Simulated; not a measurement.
KZnAs: what the electron mass says about interband coupling

These are results of an electronic-structure code, DFT PBE, scalar-relativistic, plane waves, PAW, not measurements.

Cutoff 420 eV; k points 12×12×4 on the computed 6-atom cell (Γ-centred); Gaussian smearing, width 0.02 eV; no spin polarisation.

Relaxed cell: P6_3/mmc, a = 4.263 Å, b = 4.263 Å, c = 10.408 Å, α = 90.00°, β = 90.00°, γ = 120.00°, 6 atoms in the primitive cell. Whether it is the stable form of this composition wasn't checked.

The direct gap at Γ is 0.264 eV, and at Γ the conduction band has a mass of 0.0261 mₑ and the lightest hole 0.0242 mₑ, both along x.

Q: Use two-band k·p theory to get the Kane energy. As an exercise, what mass follows if the true gap is 1.5 times the computed one (semilocal functionals can miss by more, threefold or worse in zinc and cadmium oxides)?

A: Coupling to the valence top alone gives mₑ/m* = 1 + E_P/E_g, so E_P = E_g (mₑ/m* − 1) = 0.264 × (38.31 − 1) = 9.8 eV. The light hole is the mirror band, mₑ/mₗₕ = E_P/E_g − 1, and gives 11.2 eV; the spread shows what other bands add. Fits to experiment give about 15 to 31 eV for common tetrahedral semiconductors; the figure from the electron is a net one, lowered by higher conduction bands, and semilocal functionals tend to give less. The masses are differences over ±0.02 1/Å, where the band is already less curved, so E_P is about 15 % low. With E_P fixed and E_g = 0.40 eV the mass becomes 0.0386 mₑ: in this model the mass grows with the gap, in proportion where E_P ≫ E_g, which is why functionals that close gaps give light electrons. A correction that opens the gap also strengthens the coupling, so the true mass usually rises less. Remote bands and spin-orbit splitting are left out of the model.

Timing: 3 of the runs behind this (inputs of 6 atoms) needed 17 s to 1.9 min of wall time each, on one thread (processor not recorded). Of these: PBE single point, 1.9 min. Launch command: `dft run input.yaml --threads 1 --pin off --max-ram 2560MiB --backend cpu --events-out ev --progress --plain --runs-dir out`. The program was a development build.
